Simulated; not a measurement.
Here is a calculation.

File input.yaml:

```yaml
crystal:
  lattice:
    - [0.0, -2.11656, -2.11656]
    - [-2.11656, 0.0, -2.11656]
    - [2.11656, 2.11656, -4.23312]
  atoms:
    - { symbol: Cu, position: [0.50388754, 0.47698801, 0.4880064] }
    - { symbol: Cu, position: [0.00388754, 0.97698801, 0.9880064] }
    - { symbol: O, position: [0.74611246, 0.77301199, 0.7619936] }
    - { symbol: O, position: [0.24611246, 0.27301199, 0.2619936] }
hamiltonian:
  xc: lda
  pseudopotentials: { kind: paw }
kpoints:
  mp_grid: { grid: [10, 10, 6] }
scf:
  occupations: { method: fermi_dirac, width: 0.05 }
output:
  forces: true
  stress: true
  eigenvalues: true
relax:
  f_tol: 0.01
  max_steps: 40
  cell: { stress_tol: 0.05 }
```

Potentials or basis: built-in PAW.

The run is started by

```sh
$ dft run input.yaml --threads 2 --pin off --max-ram 5632MiB --backend cpu --events-out ev --progress --plain --runs-dir out
```

Question: Estimate the band gap on the k mesh.

Answer: None (metal or under the smearing width).

Question: Estimate the space group after relaxing (to 0.05 Å).

Answer: Fm-3m (No. 225).

Question: Estimate the relaxed cell.

Answer: a = 2.914 Å, b = 2.914 Å, c = 5.051 Å, α = 73.29°, β = 73.29°, γ = 60.05°.

Question: Estimate the relaxed volume.

Answer: 8.77 Å³/atom.

Step by step:
```csv
step,energy change (eV),largest force (eV/Å),volume (Å³)
1,0.0000,1.0079,37.93
2,-0.1600,0.9640,36.46
3,-0.3490,0.0091,35.23
4,-0.3502,0.0035,35.18
5,-0.3508,0.0002,35.15
6,-0.3369,0.0002,35.15
7,-0.3374,0.0000,35.09
8,-0.3376,0.0000,35.07
9,-0.3371,0.0000,35.07
```

Caveat: the plane-wave basis is chosen anew once the cell has moved, so the energies of steps on either side of that aren't comparable; the pressure holds a Pulay correction of +1.1 GPa for the finite cutoff; the run has no spin polarisation; semilocal functionals often make such compounds metallic where correlation or magnetic order opens a gap, which also shifts bond lengths; the PAW data sets come from PBE, with cores solved anew for the run's functional, which leaves a small shift of forces and pressure. With open d or f shells a metallic result of LDA can be an artefact of self-interaction; +U or a hybrid may open a gap.

Timing: the LDA cell relaxation behind this (4 atoms in its input) took 2.3 min of wall time on 2 threads of Arm Neoverse V2, with a peak memory of 0.53 GiB. The host was shared, so the time is rough. The program was a development build.
